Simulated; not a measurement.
NbIr: equation of state with PBE

NbIr:

```
Ir Nb
1.0
     2.85035    0.00000    0.00000
     0.00000    2.85035    0.00000
     0.00000    0.00000    3.86100
Ir Nb
1 1
Direct
  0.00000 0.00000 0.00000
  0.50000 0.50000 0.50000
```

```json
{
  "Program": "unnamed code",
  "Task": "equation of state",
  "Functional": "PBE",
  "Potentials or basis": "JTH PAW",
  "Cutoff": "1170 eV",
  "Density cutoff": "4680 eV",
  "k mesh": "9 × 9 × 7",
  "Occupations": "fermi-dirac, width 0.05 eV",
  "Spin": "no spin polarisation"
}
```

```yaml
Equilibrium_volume: 16.04 Å³/atom
Bulk_modulus_at_fixed_shape_and_positions: 259 GPa
Pressure_derivative_of_the_bulk_modulus: 4.4
```

Energy against volume, from the lowest point:
| volume (Å³/atom) | energy (meV/atom) |
| --- | --- |
| 14.743 | 98.11 |
| 15.057 | 54.20 |
| 15.371 | 24.12 |
| 15.684 | 6.47 |
| 15.998 | 0.00 |
| 16.312 | 3.58 |
| 16.625 | 16.19 |

All runs of the series together: 33 s on 2 threads of Arm Neoverse V2, with other jobs on the host.

Caveat: the cell was scaled at fixed shape and fractional positions, which overstates the stiffness of a crystal with free parameters, most of all of layers and chains. The run has no spin-orbit coupling, so splittings on Ir are missing.
